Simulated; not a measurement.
ZrSi under pressure: fit and missing row

ZrSi, Cmcm, a = 3.730 Å, b = 9.881 Å, c = 3.742 Å. The structure is a COD entry; whether it is the stable form wasn't checked. The program: PBEsol, PAW, 420 eV, Γ-centred 12×12×12 mesh on 4 atoms, Gaussian smearing 0.10 eV; no spin polarisation. Cell and atoms are relaxed at each pressure, and no other structure is tried, so the rows at high pressure may lie past a change of phase.

```
V (Å³/atom) P (GPa)
     13.530    59.98
     14.890    30.01
     15.864    14.98
     16.436     8.00
     16.915     3.00
     17.240     0.00
          ?    -3.02
```

Problem. Take V0 = 17.240 Å³/atom, fit the third-order Birch–Murnaghan form to the other rows, and predict the missing volume.

Solution. With the Eulerian strain f = ½[(V0/V)^(2/3) − 1] and y = P/[3f(1 + 2f)^(5/2)], the form is the line y = B0 + 1.5 B0 (B0′ − 4) f. Rows (f, y): 0.08766, 152.3; 0.05131, 152.7; 0.02851, 152.5; 0.01618, 152.2; 0.00638, 151.8. Means f = 0.03801, y = 152.30; Σ(Δf)² = 0.004209, ΣΔfΔy = 0.02142; the slope is their ratio. y = 152.1 + 5.088 f GPa, so B0 = 152.1 GPa and B0′ = 4 + 2 × (5.088)/(3 × 152.1) = 4.02. P = -3.02 GPa is met at f = -0.00685 (y = 152.07), so V = V0 (1 + 2f)^(−3/2) = 17.601 Å³/atom. The run gave 17.602 Å³/atom, so the fit is 0.001 Å³/atom too low, within the rms miss on the fitted rows (0.003 Å³/atom).

The mesh isn't the same in all rows (12×12×12, 14×14×12).

Time and hardware: 7 of the runs behind this (inputs of 4 atoms) took 91 s to 2.4 min of wall time each (median 2.1 min), on one thread of Arm Neoverse V1. For example: PBEsol cell relaxation, 2.4 min. Launch command: `dft run input.yaml --threads 1 --pin off --max-ram 2560MiB --backend cpu --events-out ev --progress --plain --runs-dir out`. The hosts were shared with other jobs. The program was a development build.
